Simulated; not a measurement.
BN under changes of volume

One of the cells (8.967 Å³/atom); the others are scaled copies at fixed shape and fractional positions:

```xyz
4
Lattice="2.4982 0.0000 0.0000 -1.2491 2.1635 0.0000 0.0000 0.0000 6.6357" Properties=species:S:1:pos:R:3 pbc="T T T"
N     1.2491    0.7212    1.6589
N     0.0000    1.4424    4.9768
B     1.2491    0.7212    4.9768
B     0.0000    1.4424    1.6589
```

```yaml
Program: an electronic-structure code
Functional: r2SCAN
Potentials_or_basis: all-electron LAPW, scalar-relativistic
Cutoff: 480 eV (chosen from the basis error)
Basis_error_allowed: 0.002 eV/atom
k_mesh: 12 × 12 × 4
Occupations: fermi-dirac, width 0.05 eV
Spin: no spin polarisation
```

```tsv
volume (Å³/atom)	energy over the lowest point (meV/atom)	pressure (GPa)	gap on the mesh (eV)
8.429	?	?	?
8.608	14.55	12.2	4.89
8.787	4.17	6.4	4.86
8.967	0.00	1.1	4.84
9.146	1.51	-3.7	4.81
9.325	8.19	-8.1	4.79
9.505	19.60	-12.2	4.76
```

Task: What does the run at 8.429 Å³/atom give?

Result: Energy over the lowest point 31.74 meV/atom; pressure 18.6 GPa; gap on the mesh 4.91 eV.

Worked out: A Birch-Murnaghan fit of order 3 (a polynomial in V^(-2/3)) to the other rows has its minimum at 9.01 Å³/atom with B0 = V·E''(V) = 249 GPa and B' = 3.8 at fixed shape and positions, which overstates the stiffness. It gives 31.77 meV/atom at 8.429 Å³/atom, against the run's 31.74, and -dE/dV = 18.7 GPa, against 18.6. A straight line through the other rows of the gap, of slope -1.28 eV per unit of ln V, extrapolates to 4.92 eV, against the run's 4.91.

Energies are extrapolated to zero smearing.

A mesh can miss the band edges.

Time and hardware: 7 timed runs behind this (r2SCAN single point; inputs of 4 atoms) took 9.9 to 10 s of wall time each (median 10 s), on 2 threads of Arm Neoverse V2. Launch command: `dft run input.yaml --threads 2 --pin off --max-ram 8192MiB --backend cpu --events-out ev --progress --plain --runs-dir out`. The hosts were shared with other jobs. The program was a development build.
